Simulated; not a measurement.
TiRh, 2 atoms in the cell. The structure is cubic, space group Pm-3m (No. 221). Conventional cell: a = 3.115 Å, b = 3.115 Å, c = 3.115 Å, α = 90.00°, β = 90.00°, γ = 90.00°. Rh (site symmetry m-3m) is surrounded by 8 Ti at 2.70 Å. Ti (site symmetry m-3m) is surrounded by 8 Rh at 2.70 Å. The cell comes from a database or a generator and needn't be the stable form of this composition.

* Program: an electronic-structure code
* Task: relaxation of cell and atoms
* Functional: BLYP
* Dispersion: D3(BJ)
* Potentials or basis: built-in PAW
* Cutoff: 420 eV (not typed: the program's choice for these potentials)
* k mesh: 9 × 9 × 9
* Occupations: fermi-dirac, width 0.05 eV
* Spin: no spin polarisation

Potentials or basis: built-in PAW.

Launch:

```console
$ dft run input.yaml --threads 2 --pin off --max-ram 5632MiB --backend cpu --events-out ev --progress --plain --runs-dir out
```

Hardware: 2 threads of Arm Neoverse V2, with other jobs on the host.

Task: How long does it take, and how much memory?

Result: It took 3.4 s on 2 threads of Arm Neoverse V2 (shared host), peak memory 0.31 GiB. Counts: scf iterations 31, plane waves 587, k points 35, bands 19, ion steps 5.
